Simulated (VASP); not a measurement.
HoCo2:

```
CELL_PARAMETERS angstrom
0.00000 3.55979 3.55979
3.55979 0.00000 3.55979
3.55979 3.55979 0.00000
ATOMIC_POSITIONS crystal
Ho 0.75000 0.75000 0.75000
Ho 0.50000 0.50000 0.50000
Co 0.12500 0.12500 0.12500
Co 0.62500 0.12500 0.12500
Co 0.12500 0.12500 0.62500
Co 0.12500 0.62500 0.12500
```

The cell is a database's computed one.

* Program: VASP 6.6.1
* Task: relaxation of cell and atoms
* Functional: PW91
* Potentials or basis: VASP PAW PBE potentials, release 64 (Ho, Co)
* Cutoff: 600 eV
* k mesh: 5 × 5 × 5
* Occupations: fermi-dirac, width 0.05 eV
* Spin: collinear spin, ferromagnetic start
* Starting moments: [4.0, 4.0, 2.0, 2.0, 2.0, 2.0] μB

At the start: pressure -2.1 GPa; volume 15.04 Å³/atom.

Question: Where does the relaxation end?

Answer: Over 15 steps the energy falls by 4.3 meV/atom; space group Fd-3m (No. 227, to 0.05 Å); moment 4.41 μB per cell.

Step by step:
```tsv
step	energy change (eV)	largest force (eV/Å)	pressure (GPa)	volume (Å³)
1	0.0000	0.0000	-2.09	90.22
2	-0.2155	0.0000	4.19	87.69
3	-0.0231	0.0000	0.87	89.36
4	-0.0244	0.0000	1.86	89.61
5	-0.0255	0.0000	0.40	89.91
6	-0.0257	0.0000	0.06	89.98
7	-0.0257	0.0000	0.12	89.99
8	-0.0259	0.0000	-0.13	90.11
9	-0.0258	0.0000	0.27	90.05
10	-0.0259	0.0000	-1.13	90.09
11	-0.0258	0.0000	0.25	90.05
12	-0.0258	0.0000	-0.27	90.07
13	-0.0258	0.0000	0.50	90.06
14	-0.0258	0.0000	0.18	90.07
15	-0.0260	0.0000	-0.03	90.25
```

Final structure:
```
CELL_PARAMETERS angstrom
0.00000 3.56015 3.56015
3.56015 0.00000 3.56015
3.56015 3.56015 0.00000
ATOMIC_POSITIONS crystal
Ho 0.75000 0.75000 0.75000
Ho 0.50000 0.50000 0.50000
Co 0.12500 0.12500 0.12500
Co 0.62500 0.12500 0.12500
Co 0.12500 0.12500 0.62500
Co 0.12500 0.62500 0.12500
```

Caveat: the magnetic or orbital state may not be the lowest; the PAW data sets were made with another functional, which shifts forces and pressure a little; without U or exact exchange the f levels are misplaced, which can close gaps and shift moments and volumes.

The PW91 cell relaxation behind this (6 atoms in its input) took 56 min on one MPI rank of Intel Xeon 6975P-C (Granite Rapids). Command: `mpirun -np 1 vasp_std > vasp.out`. The host was shared, so the time is rough.
